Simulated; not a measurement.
# NbC (Niobocarbide) (Fm-3m): further runs

Aim: see how the results for NbC (Niobocarbide) move with the level of theory and the settings. Levels: PBEsol, LDA. Tasks: single point, band structure.

Everything below comes from runs of the program. Logs are shortened: lines on timing, memory, paths and dates and some standing lists are left out, and cuts for length are marked.

### Step 1. The crystal as given

It takes space group Fm-3m (No. 225, cubic). Conventional cell: a = 4.469 Å, b = 4.469 Å, c = 4.469 Å, α = 90.00°, β = 90.00°, γ = 90.00°. Nb (site symmetry m-3m) is surrounded by 6 C at 2.23 Å. Around C (site symmetry m-3m) lie 6 Nb at 2.23 Å.

### Step 2. Single point, PBEsol, 10.49 Å³/atom (volume scaled by 0.94)

File input.yaml:

```yaml
crystal:
  lattice:
    - [0.0, 2.1889341392, 2.1889341392]
    - [2.1889341392, 0.0, 2.1889341392]
    - [2.1889341392, 2.1889341392, 0.0]
  atoms:
    - { symbol: Nb, position: [0.0, 0.0, 0.0] }
    - { symbol: C, position: [0.5, 0.5, 0.5] }
kpoints:
  mp_grid: { grid: [10, 10, 10] }
scf:
  occupations: { method: fermi_dirac, width: 0.05 }
hamiltonian:
  xc: pbesol
  pseudopotentials: { kind: all_electron, lapw: { basis_error: 0.0005 } }
output:
  forces: true
  stress: true
  eigenvalues: true
```

Potentials or basis: all-electron LAPW, scalar-relativistic.

Started as:

```console
> dft run input.yaml --threads 1 --pin off --max-ram 3072MiB --backend cpu --events-out ev --progress --plain --runs-dir out
```

Standard output:

```text
Warning: RAYON_NUM_THREADS=1 ignored (pool sized by the plan → 1); use --threads N
LAPW: plane waves up to 9.217 Å⁻¹, error target 5.0e-4 eV per atom; small_component_spin mean_spin; C in spheres of 0.965 Å, 6 of its electrons in bands, Dirac shells []; Nb in spheres of 1.224 Å, 31 of its electrons in bands, Dirac shells [] (how accurate: hamiltonian.pseudopotentials.lapw.basis_error, Limitations)
Engine: dft, aarch64-unknown-linux-gnu
Pseudopotentials: kind: all_electron
Pseudopotential: Nb, LAPW, valence charge 31, lapw/all_electron/scalar/gaussian/Nb, Koelling and Harmon's equation, gaussian nucleus
Pseudopotential: C, LAPW, valence charge 6, lapw/all_electron/scalar/gaussian/C, Koelling and Harmon's equation, gaussian nucleus
Functional definition: PBEsol
  exchange = pbesol_x
  correlation = pbesol_c
Crystal: 2 atoms, lattice volume = 20.976 Å³
Basis set: ecut = 323.69792366963463 eV, 283 PW (Γ), exchange–correlation at level 2
Bands: 23, of which v1, the nominal top of the filled ones, is band 19 counted from 1 (18 counted from 0)
Symmetry: 48 space group operations
Space group: Fm-3m (ITA 225), of the structure as read, at distance tolerance 2.8e-5 Å
k-points: 47 of 1000
Non-local potential: Nb, projectors of the file, none
Non-local potential: C, projectors of the file, none
Initial density: superposition of atomic densities (chi_scale 0.1, normalization cell, long waves kept (reshape's long-wave potential 0.00 eV rms))
Initial wavefunctions: plane waves of lowest kinetic energy (no species holds an atomic orbital)
Functional: x = pbesol(κ = 0.804, μ = 0.12345679012345678), c = pbesol(β = 0.046)
iter 1 solved again at ethr=2.37e-2 eV; its pass at ethr=1.00e-1 eV (dr2=8.78e0 eV) is discarded
SCF iter   1: F=—  HF=-104926.282718 eV  |F-HF|=—  |Δ(HF+E_count)|=         —  Δρ=1.82e-1  dr2=8.77e0  ethr=2.37e-2  ⟨swp⟩=2.0  Hψ=6891  notcnv=0
preconditioner: auto → Kerker (q_TF=auto, 2.999 Å⁻¹)  [metal: Δε(μ)=0.042 eV  Ē_g=20.548 eV  σ=0.050 eV  W_gap=0.20  n_scr=14 (ndim 8)  ℏωp=31.4 eV  f_vac=0.000  D(μ)=0.57/eV (n_scr^D=0)]
iter 2 solved again at ethr=6.78e-4 eV; its pass at ethr=2.37e-2 eV (dr2=2.51e-1 eV) is discarded
SCF iter   2: F=—  HF=-104922.780078 eV  |F-HF|=—  |Δ(HF+E_count)|=    3.50e0  Δρ=3.36e-2  dr2=2.51e-1  ethr=6.78e-4  ⟨swp⟩=2.0  Hψ=5410  notcnv=0
preconditioner: auto → none  [insulator: Δε(μ)=0.284 eV  Ē_g=9.979 eV  σ=0.050 eV  W_gap=0.86  n_scr=14 (ndim 8)  ℏωp=24.3 eV  f_vac=0.000  D(μ)=0.25/eV (n_scr^D=0)  ε∞_Penn≈6.9]
SCF iter   3: F=—  HF=-104922.744802 eV  |F-HF|=—  |Δ(HF+E_count)|=         —  Δρ=1.40e-2  dr2=2.41e-2  ethr=6.78e-4  ⟨swp⟩=2.0  Hψ=3350  notcnv=0
the basis was enlarged: its passes take 215.8 KiB over the memory plan, 1 of 1 planned eigensolver slots
SCF iter   4: F=—  HF=-104922.728157 eV  |F-HF|=—  |Δ(HF+E_count)|=   1.66e-2  Δρ=2.28e-3  dr2=1.16e-3  ethr=6.50e-5  ⟨swp⟩=2.3  Hψ=3416  notcnv=0
SCF iter   5: F=—  HF=-104922.727931 eV  |F-HF|=—  |Δ(HF+E_count)|=   2.26e-4  Δρ=4.19e-4  dr2=3.83e-5  ethr=3.15e-6  ⟨swp⟩=2.0  Hψ=3247  notcnv=0
SCF iter   6: F=—  HF=-104922.727915 eV  |F-HF|=—  |Δ(HF+E_count)|=   1.55e-5  Δρ=2.34e-5  dr2=6.88e-8  ethr=1.03e-7  ⟨swp⟩=2.3  Hψ=3282  notcnv=0
SCF iter   7: F=-104922.727915 eV  HF=-104922.727915 eV  |F-HF|=9.82e-9  |Δ(HF+E_count)|=   8.07e-8  Δρ=6.14e-6  dr2=6.54e-9  ethr=1.86e-10  ⟨swp⟩=2.8  Hψ=3330  notcnv=0
SCF 1 converged in 7 iterations: F = -104922.727915 eV  dr2 = 6.54e-9
SCF converged after 7 iterations
Free energy (F): -104922.727915 eV
Harris-Foulkes:  -104922.727915 eV  (|F-HF|=9.82e-9)
Internal energy: -104922.725280 eV  (E = F + TS)
E sigma→0 (E₀):  -104922.726597 eV
Entropy (-TS):   -0.002636 eV (-1.318 meV/atom)
Fermi energy:    21.871865 eV
--- Per-component energies (eV) ---
  E_band       = -4932.281174
  E_kinetic    = 108509.206461
  E_xc         = -3327.278375
  E_electrostatic = -210104.653365  (all electrons and nuclei)
  E_smearing   = -0.002636  (= −TS)
  E_closure    = 0.000000  (closes the sum)
  E_atoms      = -104900.971647  (free atoms, spherical and without spin; not in F)
  Σ components = -104922.727915   (vs F -104922.727915, Δ=0.00e0)
  Basis errors (estimates in eV, not in F): energy 1.8e-4 per atom: plane waves 1.7e-4 (9.5e-5 summed), levels above the bands 3.2e-76, relativity 1.2e-8, radial functions 1.4e-5, core shells 1.8e-13; eigenvalues (radial functions only) 1.9e-6; not estimated: angular momenta, meshes, grids; target (lapw.basis_error) 5.0e-4; muffin-tin radii C 0.965 Å, Nb 1.224 Å
--- Forces (eV/Å), atoms counted from 1 ---
  atom   1  Nb    -0.00000000     0.00000000    -0.00000000
  atom   2  C      0.00000000    -0.00000000     0.00000000
  max |Σ_I F_I| component: 1.31e-30 eV/Å
--- Stress (GPa, compression-positive) ---
       17.215170       0.000000       0.000000
        0.000000      17.215170       0.000000
        0.000000       0.000000      17.215170
  P = ⅓ Tr σ = 17.2152 GPa (172.152 kbar)
--- Band table (eV; the first three rows and the last of 47) ---
  k-point 0: bands = ["-413.2796", "-321.4178", "-321.4178", "-321.4178", "-242.3373", "-171.2830", "-171.2830", "-171.2830", "-171.2804", "-171.2804", "-33.5699", "-9.2631", "-9.2631", "-9.2631", "8.2148", "20.4929", "20.4929", "20.4929", "21.6895", "21.6895", "21.6895", "22.3398", "22.3398"]
  k-point 1: bands = ["-413.2796", "-321.4178", "-321.4178", "-321.4178", "-242.3373", "-171.2830", "-171.2830", "-171.2830", "-171.2804", "-171.2804", "-33.5563", "-9.3727", "-9.2729", "-9.2729", "8.4933", "19.4844", "19.8735", "19.8735", "21.0406", "21.0406", "22.2230", "24.1534", "24.1534"]
  k-point 2: bands = ["-413.2796", "-321.4178", "-321.4178", "-321.4178", "-242.3373", "-171.2830", "-171.2830", "-171.2830", "-171.2804", "-171.2804", "-33.5206", "-9.6511", "-9.2984", "-9.2984", "9.2597", "17.8607", "18.4597", "18.4597", "21.6864", "21.6864", "22.8293", "26.4778", "26.4778"]
  k-point 46: bands = ["-413.2796", "-321.4178", "-321.4178", "-321.4178", "-242.3373", "-171.2830", "-171.2830", "-171.2830", "-171.2804", "-171.2804", "-33.3778", "-10.0033", "-9.8272", "-9.6457", "10.3178", "17.2946", "17.3155", "17.5596", "22.7715", "24.3677", "25.5474", "27.1911", "28.3563"]
```

It took 6.6 s on 1 thread of Arm Neoverse V2, shared host; peak memory 0.29 GiB.

Results:

```
Free energy            : -104922.7279 eV
Pressure               : 17.2 GPa
Band gap on the k mesh : none (metal or under the smearing width)
```

### Step 3. Single point, PBEsol, 10.71 Å³/atom (volume scaled by 0.96)

Edit input.yaml of step 2 so:

```diff
@@ -2,5 +2,5 @@
   lattice:
-    - [0.0, 2.1889341392, 2.1889341392]
-    - [2.1889341392, 0.0, 2.1889341392]
-    - [2.1889341392, 2.1889341392, 0.0]
+    - [0.0, 2.2043496763, 2.2043496763]
+    - [2.2043496763, 0.0, 2.2043496763]
+    - [2.2043496763, 2.2043496763, 0.0]
   atoms:
```

Potentials or basis: all-electron LAPW, scalar-relativistic.

Started as:

```console
> dft run input.yaml --threads 1 --pin off --max-ram 3072MiB --backend cpu --events-out ev --progress --plain --runs-dir out
```

Run time: 6.5 s. Hardware: 1 thread of Arm Neoverse V2, shared host; peak memory 0.29 GiB.

Results (log left out):

* Free energy: -104922.7647 eV
* Pressure: 9.3 GPa
* Band gap on the k mesh: none (metal or under the smearing width)

### Step 4. Single point, PBEsol, 10.93 Å³/atom (volume scaled by 0.98)

Edit input.yaml of step 3 so:

```diff
@@ -2,5 +2,5 @@
   lattice:
-    - [0.0, 2.2043496763, 2.2043496763]
-    - [2.2043496763, 0.0, 2.2043496763]
-    - [2.2043496763, 2.2043496763, 0.0]
+    - [0.0, 2.2195525683, 2.2195525683]
+    - [2.2195525683, 0.0, 2.2195525683]
+    - [2.2195525683, 2.2195525683, 0.0]
   atoms:
```

Started as:

```console
> dft run input.yaml --threads 1 --pin off --max-ram 3072MiB --backend cpu --events-out ev --progress --plain --runs-dir out
```

Wall time 8.2 s (1 thread of Arm Neoverse V2, shared host); peak memory 0.3 GiB.

The run converged. Its results:

| Item | Value |
| --- | --- |
| Free energy | -104922.7806 eV |
| Pressure | 2.2 GPa |
| Band gap on the k mesh | none (metal or under the smearing width) |

### Step 5. Single point, PBEsol, 11.16 Å³/atom

Edit input.yaml of step 4 so:

```diff
@@ -2,5 +2,5 @@
   lattice:
-    - [0.0, 2.2195525683, 2.2195525683]
-    - [2.2195525683, 0.0, 2.2195525683]
-    - [2.2195525683, 2.2195525683, 0.0]
+    - [0.0, 2.23455, 2.23455]
+    - [2.23455, 0.0, 2.23455]
+    - [2.23455, 2.23455, 0.0]
   atoms:
```

Started as:

```console
> dft run input.yaml --threads 1 --pin off --max-ram 3072MiB --backend cpu --events-out ev --progress --plain --runs-dir out
```

It took 8.3 s on 1 thread of Arm Neoverse V2, shared host; peak memory 0.31 GiB.

Results (log left out):

* Free energy: -104922.7777 eV
* Pressure: -4.2 GPa
* Band gap on the k mesh: none (metal or under the smearing width)

### Step 6. Single point, PBEsol, 11.38 Å³/atom (volume scaled by 1.02)

Edit input.yaml of step 5 so:

```diff
@@ -2,5 +2,5 @@
   lattice:
-    - [0.0, 2.23455, 2.23455]
-    - [2.23455, 0.0, 2.23455]
-    - [2.23455, 2.23455, 0.0]
+    - [0.0, 2.2493487756, 2.2493487756]
+    - [2.2493487756, 0.0, 2.2493487756]
+    - [2.2493487756, 2.2493487756, 0.0]
   atoms:
```

Potentials or basis: all-electron LAPW, scalar-relativistic.

Started as:

```console
> dft run input.yaml --threads 1 --pin off --max-ram 3072MiB --backend cpu --events-out ev --progress --plain --runs-dir out
```

It took 9.9 s on 1 thread of Arm Neoverse V2, shared host; peak memory 0.31 GiB.

It converged, with:

* Free energy: -104922.7579 eV
* Pressure: -9.9 GPa
* Band gap on the k mesh: none (metal or under the smearing width)

### Step 7. Single point, PBEsol, 11.60 Å³/atom (volume scaled by 1.04)

Edit input.yaml of step 6 so:

```diff
@@ -2,5 +2,5 @@
   lattice:
-    - [0.0, 2.2493487756, 2.2493487756]
-    - [2.2493487756, 0.0, 2.2493487756]
-    - [2.2493487756, 2.2493487756, 0.0]
+    - [0.0, 2.2639553458, 2.2639553458]
+    - [2.2639553458, 0.0, 2.2639553458]
+    - [2.2639553458, 2.2639553458, 0.0]
   atoms:
```

Started as:

```console
> dft run input.yaml --threads 1 --pin off --max-ram 3072MiB --backend cpu --events-out ev --progress --plain --runs-dir out
```

Wall time 9.9 s (1 thread of Arm Neoverse V2, shared host); peak memory 0.31 GiB.

The run converged. Its results:

```
Free energy            : -104922.7229 eV
Pressure               : -15.1 GPa
Band gap on the k mesh : none (metal or under the smearing width)
```

### Step 8. Single point, PBEsol, 11.83 Å³/atom (volume scaled by 1.06)

Edit input.yaml of step 7 so:

```diff
@@ -2,5 +2,5 @@
   lattice:
-    - [0.0, 2.2639553458, 2.2639553458]
-    - [2.2639553458, 0.0, 2.2639553458]
-    - [2.2639553458, 2.2639553458, 0.0]
+    - [0.0, 2.2783758323, 2.2783758323]
+    - [2.2783758323, 0.0, 2.2783758323]
+    - [2.2783758323, 2.2783758323, 0.0]
   atoms:
```

Started as:

```console
> dft run input.yaml --threads 1 --pin off --max-ram 3072MiB --backend cpu --events-out ev --progress --plain --runs-dir out
```

It took 8.2 s on 1 thread of Arm Neoverse V2, shared host; peak memory 0.31 GiB.

It converged, with:

| Item | Value |
| --- | --- |
| Free energy | -104922.6743 eV |
| Pressure | -19.7 GPa |
| Band gap on the k mesh | none (metal or under the smearing width) |

### Step 9. Band structure, LDA

File input.yaml:

```yaml
crystal:
  lattice:
    - [0.0, 2.23455, 2.23455]
    - [2.23455, 0.0, 2.23455]
    - [2.23455, 2.23455, 0.0]
  atoms:
    - { symbol: Nb, position: [0.0, 0.0, 0.0] }
    - { symbol: C, position: [0.5, 0.5, 0.5] }
kpoints:
  mp_grid: { grid: [10, 10, 10] }
  band_path:
    path:
      - [0.0, 0.0, 0.0]
      - [0.5, 0.0, 0.5]
      - [0.5, 0.25, 0.75]
      - [0.375, 0.375, 0.75]
      - [0.0, 0.0, 0.0]
      - [0.5, 0.5, 0.5]
      - [0.625, 0.25, 0.625]
      - [0.5, 0.25, 0.75]
    npoints: 10
scf:
  occupations: { method: fermi_dirac, width: 0.05 }
hamiltonian:
  xc: lda
  pseudopotentials: { kind: all_electron, lapw: { basis_error: 0.001 } }
output:
  forces: true
  stress: true
  eigenvalues: true
```

Potentials or basis: all-electron LAPW, scalar-relativistic.

Started as:

```console
> dft run input.yaml --threads 1 --pin off --max-ram 3072MiB --backend cpu --events-out ev --progress --plain --runs-dir out
```

Run time: 8 s. Hardware: 1 thread of Intel Xeon Platinum 8488C (Sapphire Rapids), shared host; peak memory 0.34 GiB.

Results (log left out):

- Free energy: -104866.3679 eV
- Pressure: -9.0 GPa
- Band gap along the path: none (metal or under the smearing width)

Levels at the corners of the path, in eV from the Fermi level:
```
point  band 16  band 17  band 18  band 19  band 20  band 21
    Γ    -1.26    -1.26    -1.26    -0.14    -0.14    -0.14
    X    -4.13    -3.73    -1.22    -1.22     2.06     3.30
    W    -4.56    -4.29    -4.29     1.60     1.60     3.31
    K    -5.08    -4.11    -3.41    -0.24     2.55     3.49
    Γ    -1.26    -1.26    -1.26    -0.14    -0.14    -0.14
    L    -7.49    -5.05    -5.05     2.20     2.20     3.62
    U    -5.08    -4.11    -3.41    -0.24     2.55     3.49
    W    -4.56    -4.29    -4.29     1.60     1.60     3.31
```
